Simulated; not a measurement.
**Y2C: the effect of exact exchange**

Y2C:

```
Y C
1.0
     1.81242    1.04640    5.98800
    -1.81242    1.04640    5.98800
     0.00000   -2.09280    5.98800
Y C
2 1
Direct
  0.74207 0.74207 0.74207
  0.25793 0.25793 0.25793
  0.00000 0.00000 0.00000
```

Alike in all runs:

- Program: an electronic-structure code
- Task: single point
- Functional: HSE06 form with a typed share of exact exchange
- Potentials or basis: built-in PAW
- Cutoff: 420 eV (not typed: the program's choice for these potentials)
- k mesh: 5 × 5 × 5
- Occupations: fermi-dirac, width 0.05 eV
- Spin: no spin polarisation

```tsv
exact exchange	pressure (GPa)	largest force (eV/Å)
0.25	0.1	0.34
0.3	?	?
0.4	0.1	0.38
0.5	-0.1	0.45
0.05	-0.3	0.38
0.1	-0.2	0.38
0.15	-0.2	0.38
0.2	0.0	0.37
```

Question: What does the run with exact exchange 0.3 give?

Answer: Pressure 0.2 GPa; largest force 0.33 eV/Å.

Worked out: A parabola through the other rows of the pressure, of slope 0.328 GPa per unit of exact exchange there, gives 0.1 GPa, against the run's 0.2. A parabola through the other rows of the largest force, of slope 0.167 eV/Å per unit of exact exchange there, gives 0.36 eV/Å, against the run's 0.33.

Caveats: some runs use coarse meshes; the PAW data sets come from PBE, with cores solved anew for the run's functional, which leaves a small shift of forces and pressure; the thresholds are loose for stress.

Timing: 8 timed runs behind this (inputs of 3 atoms) needed 48 to 75 s of wall time each (median 65 s), on 2 threads of Intel Xeon at 2.7 GHz. Launch command: `dft run input.yaml --threads 2 --pin off --max-ram 5632MiB --backend cpu --events-out ev --progress --plain --runs-dir out`. The hosts were shared, and the program was a development build.
